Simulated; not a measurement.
The following input was run with an electronic-structure code.

```yaml
crystal:
  lattice:
    - [3.9015, -2.3065, 0.0]
    - [3.9015, 2.3065, 0.0]
    - [0.0, 0.0, 4.129]
  atoms:
    - { symbol: B, position: [0.996, 0.6748, 0.5665] }
    - { symbol: B, position: [0.004, 0.3252, 0.0665] }
    - { symbol: B, position: [0.6748, 0.996, 0.0665] }
    - { symbol: B, position: [0.3252, 0.004, 0.5665] }
    - { symbol: O, position: [0.2475, 0.7525, 0.5] }
    - { symbol: O, position: [0.7525, 0.2475, 0.0] }
    - { symbol: O, position: [0.0787, 0.3391, 0.4198] }
    - { symbol: O, position: [0.9213, 0.6609, 0.9198] }
    - { symbol: O, position: [0.3391, 0.0787, 0.9198] }
    - { symbol: O, position: [0.6609, 0.9213, 0.4198] }
basis:
  ecutwfc: 420
kpoints:
  mp_grid: { grid: [6, 6, 6] }
hamiltonian:
  xc: pbesol
scf:
  occupations: { method: gaussian, width: 0.02 }
output:
  forces: true
  stress: true
  eigenvalues: true
relax:
  adjacent_minimum: "off"
  f_tol: 0.01
  max_steps: 40
```

Run as
```bash
dft run input.yaml --threads 2 --pin off --max-ram 5120MiB --backend cpu --events-out ev --progress --plain --runs-dir out
```

Theory: DFT PBEsol, scalar-relativistic, plane waves, PAW.

Part of what the program printed, abridged (final results; tables in files aren't shown):

```
SCF converged after 2 iterations
Free energy (F): -3984.941928 eV
Harris-Foulkes:  -3984.941928 eV  (|F-HF|=2.04e-9)
Internal energy: -3984.941928 eV  (E = F + TS)
E sigma→0 (E₀):  -3984.941928 eV
Fermi energy:    10.147008 eV
--- Per-component energies (eV) ---
  E_band       = -108.735997
  E_kinetic    = 1262.406147
  E_local      = -2411.200524  (includes V_loc(G=0)·N_el)
  E_nonlocal   = 336.206255
  E_hartree    = 824.516323
  E_xc         = -564.188305
  E_vxc        = -712.515961  (∫ρ·V_xc dr)
  E_paw        = -1222.450320  (= ΣΔE_a)
  E_vpaw       = -232.681105  (= ΣTr[D̂ρ^β])
  E_aug_tail   = 0.015492  (compensation charges beyond the density's cutoff)
  E_ewald      = -2210.517568
  E_core_change = 0.270571  (= ΣΔE_core)
  E_smearing   =  0.000000  (= −TS)
--- Forces (eV/Å), atoms counted from 1 ---
  atom   1  B      0.00202166     0.00442995    -0.00284906
  atom   2  B     -0.00202166    -0.00442995    -0.00284906
  atom   3  B      0.00202166    -0.00442995    -0.00284906
  atom   4  B     -0.00202166     0.00442995    -0.00284906
  atom   5  O      0.00000000    -0.00040435     0.00862919
  atom   6  O      0.00000000     0.00040435     0.00862919
  atom   7  O     -0.00001046     0.00176921    -0.00148021
  atom   8  O      0.00001046    -0.00176921    -0.00148021
  atom   9  O     -0.00001046    -0.00176921    -0.00148021
  atom  10  O      0.00001046     0.00176921    -0.00148021
--- Stress (GPa, compression-positive) ---
        1.480497       0.000000       0.000000
        0.000000       0.901240       0.000000
        0.000000       0.000000       0.814338
  P = ⅓ Tr σ = 1.0654 GPa (10.654 kbar)
--- Band table (eV; the first three rows and the last of 52) ---
  k-point 0: bands = ["-16.1725", "-13.1805", "-13.0622", "-12.8399", "-11.9143", "-11.7957", "-4.1014", "-3.6812", "-3.5073", "-2.0359", "-1.5191", "-0.9012", "0.1818", "0.2267", "1.0601", "1.8231", "4.0580", "4.0840", "4.4194", "4.4284", "4.4706", "5.2617", "5.5622", "5.6171", "14.3948", "14.9377", "15.4889", "16.2626", "16.5706", "17.7918", "18.1842", "18.5601", "19.0426", "19.2229"]
  k-point 1: bands = ["-16.0337", "-13.5113", "-13.0310", "-12.8368", "-11.8574", "-11.7877", "-3.9151", "-3.8479", "-3.6052", "-1.9700", "-1.4149", "-0.5896", "0.2022", "0.6072", "0.8049", "1.6256", "3.7076", "4.1312", "4.3266", "4.3873", "4.8209", "4.9411", "5.6045", "5.6764", "14.8641", "15.1840", "15.6656", "16.1834", "16.4150", "17.6175", "17.7396", "18.4146", "18.7245", "19.2177"]
  k-point 2: bands = ["-15.6287", "-14.2307", "-12.9561", "-12.8420", "-11.7900", "-11.7715", "-4.3397", "-4.3310", "-2.3536", "-1.6880", "-1.1395", "-0.7233", "0.2693", "0.7852", "0.9612", "1.2120", "3.3046", "3.5741", "4.2456", "4.3407", "4.8970", "5.1627", "5.6579", "5.8525", "15.2476", "15.2790", "15.7920", "15.8734", "16.7618", "17.5022", "17.7369", "17.9946", "18.6792", "18.9537"]
  k-point 51: bands = ["-14.6037", "-14.6037", "-13.1452", "-13.1452", "-12.2846", "-12.2846", "-3.6550", "-3.6550", "-1.5579", "-1.5579", "0.0480", "0.0480", "0.0715", "0.0715", "0.8096", "0.8096", "2.7836", "2.7836", "4.3041", "4.3041", "4.5860", "4.5860", "5.3636", "5.3636", "15.2384", "15.2384", "15.3746", "15.3746", "17.8465", "17.8465", "17.9036", "17.9036", "19.3960", "19.3960"]
--- Relaxed structure (5 steps of the walk, 5 accepted, 0 SCFs on fresh bases) ---
  F+E_penalty+E_count = -3984.94192827 eV   max|allowed force component| = 8.635e-3 eV/Å
  atoms:
    - { symbol: B, position: [0.99435764, 0.67557827, 0.56776108] }
    - { symbol: B, position: [0.00564235, 0.32442172, 0.06776108] }
    - { symbol: B, position: [0.67557827, 0.99435764, 0.06776108] }
    - { symbol: B, position: [0.32442172, 0.00564235, 0.56776108] }
    - { symbol: O, position: [0.24721898, 0.75278101, 0.49853359] }
    - { symbol: O, position: [0.75278101, 0.24721898, -0.00146640] }
    - { symbol: O, position: [0.07777720, 0.33921971, 0.41927211] }
    - { symbol: O, position: [0.92222279, 0.66078028, 0.91927211] }
    - { symbol: O, position: [0.33921971, 0.07777720, 0.91927211] }
    - { symbol: O, position: [0.66078028, 0.92222279, 0.41927211] }
```

The relaxation met its thresholds.

The run took 27 s on 2 threads of Intel(R) Xeon(R) Platinum 8259CL CPU @ 2.50GHz (Skylake/Cascade Lake) (shared host), peak memory 0.46 GiB.